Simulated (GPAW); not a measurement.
# Sb (P2_1/m) in GPAW: notebook

Runs on Sb. Level: LDA. Tasks: band structure, equation of state.

Program: GPAW 26.7.0. These are calculated values, not measurements. Logs are shortened: lines on timing, memory, paths and dates and some standing lists are left out, and cuts for length are marked. The log counts tension as positive stress, the text compression.

## (1) The crystal as given

Symmetry: P2_1/m, No. 11, monoclinic system. The conventional cell has a = 4.528 Å, b = 4.421 Å, c = 6.500 Å, α = 90.00°, β = 101.72°, γ = 90.00°. Sb (site symmetry m) has 3 Sb at 2.92 to 2.98 Å as nearest neighbours. Sb (site symmetry m) is surrounded by 3 Sb at 2.92 to 2.98 Å.

This isn't the form of Sb at room conditions, which is rhombohedral.

## (2) Band structure, LDA

run.py reads:

```python
from ase import Atoms
from ase.dft.bandgap import bandgap
from ase.io import write
from ase.units import GPa
from gpaw import GPAW, PW

atoms = Atoms(['Sb', 'Sb', 'Sb', 'Sb'],
              cell=[[4.5277, 0.0, 0.0],
                    [0.0, 4.4211, 0.0],
                    [-1.320519, 0.0, 6.364348]],
              scaled_positions=[[0.33993, 0.25, 0.68367],
                                [0.936638, 0.75, 0.762758],
                                [0.063362, 0.25, 0.237242],
                                [0.66007, 0.75, 0.31633]],
              pbc=True)

calc = GPAW(mode=PW(600),
            xc='LDA',
            kpts={'size': (4, 4, 3), 'gamma': True},
            occupations={'name': 'fermi-dirac', 'width': 0.05},
            nbands=46,
            convergence={'density': 1e-05, 'energy': 1e-05},
            maxiter=150,
            txt='gpaw.txt')
atoms.calc = calc
energy = atoms.get_potential_energy()
forces = atoms.get_forces()
stress = atoms.get_stress()
calc.write('gs.gpw')
write('result.traj', atoms)
print(f'Energy: {energy:.6f} eV')
print('Forces (eV/A):')
print(forces.round(4))
print('Stress (GPa):', (stress / GPa).round(3))
print('Fermi level:', round(calc.get_fermi_level(), 4), 'eV')
print(f'Gap: {bandgap(calc)[0]:.4f} eV, direct: {bandgap(calc, direct=True)[0]:.4f} eV')

path = atoms.cell.bandpath('GYHCEM1AXH1,MDZ,YD', npoints=80, eps=1e-4)
bs_calc = calc.fixed_density(kpts=path, symmetry='off', nbands=71,
                             convergence={'bands': 'CBM+6.0', 'eigenstates': 1e-6}, txt='bands.txt')
bs = bs_calc.band_structure()
bs.write('bs.json')
print(f'Gap on the path: {bandgap(bs_calc)[0]:.4f} eV')
```

Potentials or basis: the program's PAW data sets (release 1.2.1) made for this functional, pw.

Command:

```sh
OMP_NUM_THREADS=1 python run.py
```

gpaw.txt:

```text
__  _  _
 | _ |_)|_||  |
 |__||  | ||/\| - 26.7.0

Input parameters:
  mode=PW(ecut=600.0),
  convergence={'density': 1e-05, 'energy': 1e-05},
  kpts=MonkhorstPack(size=(4, 4, 3), gamma=True),
  maxiter=150,
  nbands=46,
  occupations=Occupations(name='fermi-dirac', width=0.05),
  xc=XC(name='LDA')

Diagonalizing LCAO Hamiltonian
Converting LCAO to pw mode

                 Sb

         Sb
               Sb

       Sb

Atoms  # Å, Bohr magnetons
|   | symbol |         x |        y |        z |    initial magnetic moments |
|---|--------|-----------|----------|----------|-----------------------------|
| 0 |     Sb |  0.636302 | 1.105275 | 4.351114 | ( 0.0000,  0.0000,  0.0000) |
| 1 |     Sb |  3.233579 | 3.315825 | 4.854457 | ( 0.0000,  0.0000,  0.0000) |
| 2 |     Sb | -0.026398 | 1.105275 | 1.509891 | ( 0.0000,  0.0000,  0.0000) |
| 3 |     Sb |  2.570879 | 3.315825 | 2.013234 | ( 0.0000,  0.0000,  0.0000) |

Unit cell  # Å
| periodic |         x |        y |        z |  lengths |     angles |
|----------|-----------|----------|----------|----------|------------|
|      yes |  4.527700 | 0.000000 | 0.000000 | 4.527700 |  90.000000 |
|      yes |  0.000000 | 4.421100 | 0.000000 | 4.421100 | 101.721803 |
|      yes | -1.320519 | 0.000000 | 6.364348 | 6.499900 |  90.000000 |

Number of symmetries: 2
Symmetry operations  # r_c * U_cc + t_c -> r_c
|   | kind |            matrix            |
|---|------|------------------------------|
| 0 |  E   |  1, 0, 0,  0, 1, 0,  0, 0, 1 |
| 1 |  i   | -1, 0, 0,  0,-1, 0,  0, 0,-1 |

BZ-sampling:
  Number of BZ points: 48
  Number of IBZ points: 26

  Monkhorst-Pack size: [4, 4, 3]
  Monkhorst-Pack shift: [0.125, 0.125, 0.0]

K-points  # in reciprocal-cell coordinates
|     |                                coordinates |     weight |
|-----|--------------------------------------------|------------|
|   0 | (  0.00000000,   0.00000000,   0.00000000) | 0.02083333 |
|   1 | (  0.00000000,   0.00000000,   0.33333333) | 0.04166667 |
|   2 | (  0.00000000,   0.25000000,  -0.33333333) | 0.04166667 |
|   3 | (  0.00000000,   0.25000000,   0.00000000) | 0.04166667 |
|   4 | (  0.00000000,   0.25000000,   0.33333333) | 0.04166667 |
|   5 | (  0.00000000,   0.50000000,   0.00000000) | 0.02083333 |
|   6 | (  0.00000000,   0.50000000,   0.33333333) | 0.04166667 |
|   7 | (  0.25000000,  -0.25000000,  -0.33333333) | 0.04166667 |
|   8 | (  0.25000000,  -0.25000000,   0.00000000) | 0.04166667 |
|   9 | (  0.25000000,  -0.25000000,   0.33333333) | 0.04166667 |
| ... |                                            |            |
|  25 | (  0.50000000,   0.50000000,   0.33333333) | 0.04166667 |

Plane wave coefficients: 4284
Cutoff: 600.0 eV

Spin-components: 1 (collinear spins)
Bands:           46
Projectors:      24
Spin-degeneracy: 2
Datatype:        complex128

Parallelization:
  kpt:    1
  domain: 1
  band:   1

Density:
  Valence electrons: 60.0
  Components: 1
  Grid points: [27 25 40]
  Charge: 0.0  # |e|

Potential:
  Grid points: [27 25 40]

species:
  Sb:
    name:    Antimony
    Z:       51.0
    valence: 15
    core:    36
    charge:  0.0  # [|e|]
    compensation charges:
      type: gauss
      rc: 0.36  # [Å]
      lmax: 2
    cutoffs:
      filter: 2.23  # [Å]
      core: 2.23  # [Å]
    projectors
    | kind |    occ | energy [eV] | rcut [Å] |
    |------|--------|-------------|----------|
    |   5s |  2.000 |     -13.069 |    1.154 |
    |   5p |  3.000 |      -4.994 |    1.233 |
    |   4d | 10.000 |     -33.564 |    1.196 |
    |    s |        |      14.142 |    1.154 |
    |    p |        |      22.217 |    1.233 |
    |    d |        |      -6.353 |    1.196 |

    Using partial waves for Sb as LCAO basis

Reference energy: -704529.745224  # eV

eigensolver:
  PPCG
  Converge bands: occupied
  niter=2

density mixing:
  MSR1-Mixer
  Pratt-step length: 0.05
  Maximum mixing coefficient: 0.75
  Old densities: 10
  SVD Regularization: 0.005
  Good broyden scale: 1.0
  Trust region scale: 1.0
  Backstep threshold: 4.0
  History deletion threshold: 6.0
  Fourier metric: weight=20.0, sigma=0.015

occupation numbers:
  Fermi-Dirac:
    width: 0.0500  # eV

poisson solver:
  ecut: 4800.0  # eV

xc functional:
  name: None

convergence criteria:
- Maximum integral of absolute [dens]ity change: 1e-05 electrons / valence electron
- Maximum [total energy] change in last 3 cyles: 1e-05 eV / valence electron
- Maximum integral of absolute [eigenst]ate change: 4e-08 eV^2 / valence electron
maximum number of iterations: 150

SCF iterations
|iter     | |      energy | eigst |  dens |
|---------|-|-------------|-------|-------|
|iter:   1| |  -19.766305 | +0.69 |       |
|iter:   2| |  -19.949045 | -1.05 | -1.66 |
|iter:   3| |  -20.038352 | -1.47 | -1.70 |
|iter:   4| |  -19.933661 | -2.19 | -1.79 |
|iter:   5| |  -19.924617 | -3.11 | -2.10 |
|iter:   6| |  -19.908164 | -3.13 | -2.23 |
|iter:   7| |  -19.906441 | -3.89 | -2.64 |
|iter:   8| |  -19.906381 | -4.84 | -3.28 |
|iter:   9| |  -19.906382c| -5.96 | -4.07 |
|iter:  10| |  -19.906382c| -7.30 | -4.65 |
|iter:  11| |  -19.906382c| -8.10c| -5.24c|

Converged in 11 steps
Energy contributions relative to reference atoms: (reference = -704529.745224)

Energy contributions:
  Kinetic:         -11.536836
  Coulomb:           6.908904
  Zero:              0.753888
  External:          0.000000
  Xc:              -16.024876
  Entropy:          -0.014923
  Spinorbit:         0.000000
  ----------------------------
  Free energy:     -19.913844
  Extrapolated:    -19.906382

dipole moment: (-0.000001, -0.000002, -0.000003)  # |e|*Ang

Fermi level: 5.621
Eigenvalues  # (at kpt = [0.000, 0.000, 0.000])
| band index |      eig [eV] | occ [0-2] |
|------------|---------------|-----------|
|          0 |       -23.245 |     2.000 |
|        ... |               |           |
|         21 |        -4.057 |     2.000 |
|         22 |        -1.619 |     2.000 |
|         23 |        -0.666 |     2.000 |
|         24 |         1.543 |     2.000 |
|         25 |         2.383 |     2.000 |
|         26 |         3.040 |     2.000 |
[... 8 lines left out ...]
|         35 |         9.250 |     0.000 |
|         36 |         9.742 |     0.000 |
|        ... |               |           |
|         45 |        15.409 |     0.000 |

No gap
No difference between direct/indirect transitions

Forces  # eV/Ang
|        x |        y |        z |
|----------|----------|----------|
| -0.12337 |  0.00002 | -0.08085 |  # Sb   0
|  0.12558 | -0.00003 | -0.19237 |  # Sb   1
| -0.12558 |  0.00003 |  0.19237 |  # Sb   2
|  0.12337 | -0.00002 |  0.08085 |  # Sb   3

Stress tensor  # eV/Ang^3
|        x |         y |         z |
|----------|-----------|-----------|
| 0.025994 |  0.000000 |  0.000228 |
| 0.000000 |  0.023975 | -0.000000 |
| 0.000228 | -0.000000 |  0.020969 |

# Writing to gs.gpw (mode='')
```

It took 5.4 min on 1 thread of Arm Neoverse V2, shared host; peak memory 0.76 GiB.

What came out:

- Free energy: -19.9138 eV
- Pressure: -3.8 GPa
- Largest force: 0.230 eV/Å
- Band gap along the path: none (metal or under the smearing width)

Forces in eV/Å, atoms in the order of the input:
```
Sb  -0.123  0.000 -0.081
Sb   0.126  0.000 -0.192
Sb  -0.126  0.000  0.192
Sb   0.123  0.000  0.081
```

Levels at the corners of the path, in eV from the Fermi level:
```
point  band 26  band 27  band 28  band 29  band 30  band 31  band 32  band 33  band 34  band 35
    Γ    -3.24    -2.58    -1.96    -1.20     0.02     2.23     2.87     3.07     3.17     3.24
    Y    -2.84    -2.27    -1.94    -1.56    -1.40     0.79     2.04     2.36     3.12     4.05
    H    -1.69    -1.53    -0.90    -0.86    -0.49    -0.08     0.38     0.81     1.86     1.97
    C    -1.96    -1.58    -0.85    -0.72    -0.55    -0.16     0.90     1.20     1.37     1.81
    E    -4.91    -3.64    -3.64    -1.10    -1.10     2.09     2.09     3.74     3.74     4.75
   M1    -4.87    -3.39    -3.39    -1.32    -1.32     2.02     2.02     3.38     3.38     4.92
    A    -4.66    -3.31    -3.31    -2.11    -2.11     1.00     1.00     5.08     5.08     5.42
    X    -2.16    -1.91    -0.93    -0.72    -0.53     0.45     1.22     1.40     1.60     2.05
   H1    -1.69    -1.53    -0.90    -0.86    -0.49    -0.08     0.38     0.81     1.86     1.97
    M    -4.87    -3.39    -3.39    -1.32    -1.32     2.02     2.02     3.38     3.38     4.92
    D    -1.80    -1.45    -1.45    -0.68    -0.68     0.26     0.26     1.10     1.10     2.33
    Z    -3.41    -1.23    -1.23    -0.93    -0.93     0.56     0.56     1.46     1.46     3.84
    Y    -2.84    -2.27    -1.94    -1.56    -1.40     0.79     2.04     2.36     3.12     4.05
    D    -1.80    -1.45    -1.45    -0.68    -0.68     0.26     0.26     1.10     1.10     2.33
```

Caveat: spin-orbit coupling is left out, which moves the levels of the heavy elements.

## (3) Equation of state, LDA

run.py reads:

```python
from ase import Atoms
from ase.eos import EquationOfState
from ase.io import Trajectory
from ase.units import GPa
from gpaw import GPAW, PW

atoms = Atoms(['Sb', 'Sb', 'Sb', 'Sb'],
              cell=[[4.5277, 0.0, 0.0],
                    [0.0, 4.4211, 0.0],
                    [-1.320519, 0.0, 6.364348]],
              scaled_positions=[[0.33993, 0.25, 0.68367],
                                [0.936638, 0.75, 0.762758],
                                [0.063362, 0.25, 0.237242],
                                [0.66007, 0.75, 0.31633]],
              pbc=True)

traj = Trajectory('eos.traj', 'w')
volumes, energies = [], []
for x in [0.94, 0.96, 0.98, 1.0, 1.02, 1.04, 1.06]:
    a = atoms.copy()
    a.set_cell(atoms.cell * x**(1 / 3), scale_atoms=True)
    calc = GPAW(mode=PW(600),
                xc='LDA',
                kpts={'size': (4, 4, 3), 'gamma': True},
                occupations={'name': 'fermi-dirac', 'width': 0.05},
                nbands=46,
                convergence={'density': 1e-05, 'energy': 1e-05},
                maxiter=150,
                txt=f'eos-{x:.2f}.txt')
    a.calc = calc
    energies.append(a.get_potential_energy(force_consistent=True))
    volumes.append(a.get_volume())
    p = -a.get_stress()[:3].mean() / GPa
    calc.write(f'eos-{x:.2f}.gpw')
    traj.write(a)
    print(f'{x:.2f} {volumes[-1]:10.4f} A^3 {energies[-1]:14.6f} eV {p:9.3f} GPa', flush=True)

v0, e0, B = EquationOfState(volumes, energies, eos='birchmurnaghan').fit()
print(f'V0 = {v0:.4f} A^3, E0 = {e0:.6f} eV, B0 = {B / GPa:.2f} GPa')
```

Potentials or basis: the program's PAW data sets (release 1.2.1) made for this functional, pw.

Command:

```sh
OMP_NUM_THREADS=1 python run.py
```

Run time: 9.1 min. Hardware: 1 thread of Arm Neoverse V2, shared host; peak memory 0.72 GiB.

Results (log left out):

```
Equilibrium volume                        : 29.55 Å³/atom (rough: see the caveat)
Bulk modulus at fixed shape and positions : 60 GPa (rough)
```

Energy against volume, from the lowest point:
```
volume (Å³/atom)  energy (meV/atom)
          29.938               0.00
          30.575               5.31
          31.212              14.83
          31.849              28.06
          32.486              44.58
          33.123              64.01
          33.760              86.01
```

Caveat: the minimum lies near or beyond the end of the volumes run; the cell was scaled at fixed shape and fractional positions, which overstates the stiffness of a crystal with free parameters, most of all of layers and chains. The run has no spin-orbit coupling, so splittings on Sb are missing.
